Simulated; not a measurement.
input.yaml

```yaml
crystal:
  lattice:
    - [4.23556108, 0.0, 0.0]
    - [0.0, 4.23556108, 0.0]
    - [0.0, 0.0, 4.23556108]
  atoms:
    - { symbol: Ti, position: [0.5, 0.5, 0.0] }
    - { symbol: Ti, position: [0.5, 0.0, 0.5] }
    - { symbol: Ti, position: [0.0, 0.5, 0.5] }
    - { symbol: In, position: [0.0, 0.0, 0.0] }
    - { symbol: C, position: [0.5, 0.5, 0.5] }
basis:
  ecutwfc: 420
kpoints:
  mp_grid: { grid: [8, 8, 8] }
hamiltonian:
  xc: pbe
scf:
  occupations: { method: gaussian, width: 0.1 }
output:
  forces: true
  stress: true
  eigenvalues: true
relax:
  adjacent_minimum: "off"
  f_tol: 0.005
  max_steps: 80
  cell: { stress_tol: 0.05 }
```

It can be run as
```bash
dft run input.yaml --threads 1 --pin off --backend cpu --events-out ev --progress --plain --runs-dir out  # memory cap (--max-ram) not shown
```

The calculation used an electronic-structure code, DFT PBE, scalar-relativistic, plane waves, PAW.

Abridged output (final results; tables in files aren't shown):

```
SCF 4 converged in 8 iterations: F = -13350.598350 eV  dr2 = 4.02e-15
SCF converged after 8 iterations
Free energy (F): -13350.598350 eV
Harris-Foulkes:  -13350.598350 eV  (|F-HF|=1.82e-12)
Internal energy: -13350.579498 eV  (E = F + TS)
E sigma→0 (E₀):  -13350.588924 eV
Entropy (-TS):   -0.018852 eV (-3.770 meV/atom)
Fermi energy:    13.831776 eV
--- Per-component energies (eV) ---
  E_band       = -419.359731
  E_kinetic    = 1151.927694
  E_local      = -3421.157803  (includes V_loc(G=0)·N_el)
  E_nonlocal   = 415.342080
  E_hartree    = 1392.096264
  E_xc         = -558.872415
  E_vxc        = -529.055428  (∫ρ·V_xc dr)
  E_paw        = -7395.503348  (= ΣΔE_a)
  E_vpaw       = -820.609189  (= ΣTr[D̂ρ^β])
  E_aug_tail   = 0.000390  (compensation charges beyond the density's cutoff)
  E_ewald      = -4934.412359
  E_smearing   = -0.018852  (= −TS)
--- Forces (eV/Å), atoms counted from 1 ---
  atom   1  Ti     0.00000000     0.00000000     0.00000000
  atom   2  Ti     0.00000000     0.00000000     0.00000000
  atom   3  Ti     0.00000000     0.00000000     0.00000000
  atom   4  In     0.00000000     0.00000000     0.00000000
  atom   5  C      0.00000000     0.00000000     0.00000000
--- Stress (GPa, compression-positive) ---
       -0.000869       0.000000       0.000000
        0.000000      -0.000869       0.000000
        0.000000       0.000000      -0.000869
  P = ⅓ Tr σ = -0.0009 GPa (-0.009 kbar)
--- Band table (eV; the first three rows and the last of 35) ---
  k-point 0: bands = ["-43.2012", "-43.1123", "-43.1123", "-19.6179", "-19.6179", "-19.6179", "-19.4273", "-19.4273", "-19.4273", "-19.2475", "-19.2475", "-19.2475", "-0.4046", "-0.4046", "-0.3897", "-0.3897", "-0.3897", "2.1264", "6.4009", "11.7850", "11.7850", "11.7850", "12.3874", "12.3874", "12.5136", "12.5136", "12.5136", "15.2157", "15.2157", "15.2157", "15.8120", "15.8120"]
  k-point 1: bands = ["-43.1982", "-43.1153", "-43.1123", "-19.6102", "-19.6102", "-19.6065", "-19.4297", "-19.4297", "-19.4283", "-19.2620", "-19.2530", "-19.2530", "-0.4018", "-0.3954", "-0.3890", "-0.3877", "-0.3877", "2.2239", "6.4889", "11.2417", "11.6800", "11.6800", "12.4283", "12.5042", "12.5111", "12.5111", "12.5481", "15.0198", "15.0837", "15.0837", "15.1488", "15.8106"]
  k-point 2: bands = ["-43.1898", "-43.1237", "-43.1122", "-19.5894", "-19.5894", "-19.5743", "-19.4374", "-19.4374", "-19.4306", "-19.3019", "-19.2668", "-19.2668", "-0.3950", "-0.3875", "-0.3831", "-0.3831", "-0.3730", "2.4803", "6.7079", "10.4021", "11.4799", "11.4799", "11.9286", "12.4385", "12.4385", "12.6384", "12.8306", "14.4330", "14.9814", "15.0293", "15.0293", "15.7887"]
  k-point 34: bands = ["-43.1415", "-43.1415", "-43.1415", "-19.7534", "-19.6078", "-19.6078", "-19.6078", "-19.3159", "-19.3159", "-19.3159", "-19.2000", "-19.2000", "-0.4164", "-0.4164", "-0.4164", "-0.3122", "-0.3122", "4.5063", "8.1188", "8.7867", "8.7867", "8.7867", "12.1458", "12.1458", "12.1458", "14.1260", "14.1260", "14.1260", "14.1715", "14.1715", "14.1715", "15.6122"]
--- Relaxed structure (3 steps of the walk, 3 accepted, 1 SCFs on fresh bases) ---
  F+E_penalty+E_count = -13350.59834997 eV   max|allowed force component| = 1.128e-29 eV/Å   (the final SCF, on the basis selected at the relaxed cell)
  cell:  # Å, volume = 76.5630 Å³
    - [4.24625808, 0.0, 0.0]
    - [0.0, 4.24625808, 0.0]
    - [0.0, 0.0, 4.24625808]
  atoms:
    - { symbol: Ti, position: [0.5, 0.5, 0.0] }
    - { symbol: Ti, position: [0.5, 0.0, 0.5] }
    - { symbol: Ti, position: [0.0, 0.5, 0.5] }
    - { symbol: In, position: [0.0, 0.0, 0.0] }
    - { symbol: C, position: [0.5, 0.5, 0.5] }
```

The relaxation met its thresholds.

Timing: the PBE cell relaxation behind this (5 atoms in its input) took 21 s of wall time on one thread (processor not recorded). The program was a development build.
